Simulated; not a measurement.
## Ca₃SiO₅ — coordination and 43Ca quadrupole coupling

Cell: a Materials Project structure (computed, not necessarily an observed phase), atoms as given.

```cif
data_Ca3SiO5
_symmetry_space_group_name_H-M 'R3m:H'
_symmetry_Int_Tables_number 160
_cell_length_a 7.1798
_cell_length_b 7.1798
_cell_length_c 25.4651
_cell_angle_alpha 90.000
_cell_angle_beta 90.000
_cell_angle_gamma 120.000
loop_
_atom_site_label
_atom_site_type_symbol
_atom_site_symmetry_multiplicity
_atom_site_Wyckoff_symbol
_atom_site_fract_x
_atom_site_fract_y
_atom_site_fract_z
Ca1 Ca 9 b 0.8332 0.1668 0.6648
Ca3 Ca 9 b 0.6992 0.8496 0.5545
Ca4 Ca 9 b 0.8497 0.6993 0.4425
Si10 Si 3 a 0.0000 0.0000 0.7786
Si11 Si 3 a 0.0000 0.0000 0.9926
Si12 Si 3 a 0.0000 0.0000 0.2137
O13 O 3 a 0.0000 0.0000 0.9271
O14 O 9 b 0.4184 0.2092 0.5699
O15 O 9 b 0.2078 0.7922 0.4657
O16 O 3 a 0.0000 0.0000 0.7143
O19 O 9 b 0.4163 0.2081 0.3481
O20 O 3 a 0.0000 0.0000 0.1479
O23 O 3 a 0.0000 0.0000 0.4997
O25 O 3 a 0.0000 0.0000 0.6140
O26 O 3 a 0.0000 0.0000 0.3842
```

One atom of each set is listed; the run and its k-mesh use a cell of 27 atoms with edges of 9.45, 9.45, 9.45 Å.

Method: Kohn–Sham DFT, r2SCAN, plane waves and PAW, scalar-relativistic, 500 eV cutoff, Γ-centred 4×4×4 k-points, Fermi–Dirac smearing 0.02 eV.

Q(43Ca) = -40.80 mb.

Task: Rank these Ca sites by |C_Q|, smallest first.
A. Ca4: 6 O at 2.37–2.51 Å
B. Ca1: 6 O at 2.41–2.47 Å
C. Ca3: 6 O at 2.33–2.49 Å

Result: C (1.38 MHz, η = 0.43), A (1.75 MHz, η = 0.03), B (3.12 MHz, η = 0.45).

Like point charges on the first shell alone (each adding as 1/d³) would give the same order, so the shape of the shell goes a long way to explain it.

The largest force is 0.5 eV/Å, so the atoms aren't at the calculated equilibrium and relaxing them would move these values.

The run behind this (27 atoms in its input) needed 3.2 min (wall time) on one thread of Arm Neoverse V2. Launch command: `dft run input.yaml --threads 1 --pin off --max-ram 2560MiB --backend cpu --events-out ev --progress --plain --runs-dir out`. The host was shared, and the program was a development build.
